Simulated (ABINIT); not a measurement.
The system is In2Au.

```
Au In
1.0
     0.00000    3.25100    3.25100
     3.25100    0.00000    3.25100
     3.25100    3.25100    0.00000
Au In
1 2
Direct
  0.00000 0.00000 0.00000
  0.75000 0.75000 0.75000
  0.25000 0.25000 0.25000
```

Program: ABINIT 10.8.3 (patched build). Alike in all runs: potentials or basis JTH PAW PBE v2.0; no spin polarisation; cell as given; smearing fermi-dirac 0.05 eV. Hardware: 1 thread of Arm Neoverse V1, with other jobs on the host.

**Question.** Order these runs on this cell by their wall time, lowest first.
A. task single point; level PBE; k mesh 6 × 6 × 6; cutoff (eV) 680; fine-grid cutoff 1278.94 eV; mesh quality not flagged
B. task single point; level PBE; k mesh 3 × 3 × 3; cutoff (eV) 680; fine-grid cutoff 1278.94 eV; mesh quality coarse
C. task single point; level r2SCAN; k mesh 4 × 4 × 4; cutoff (eV) 816; fine-grid cutoff 1414.99 eV; mesh quality coarse
D. task band structure; level HCTH407; k mesh 7 × 7 × 7; cutoff (eV) 680; fine-grid cutoff 1278.94 eV; mesh quality not flagged

**Answer.** B (22 s), A (72 s), C (160 s), D (500 s).

Caveats: some runs use coarse meshes.
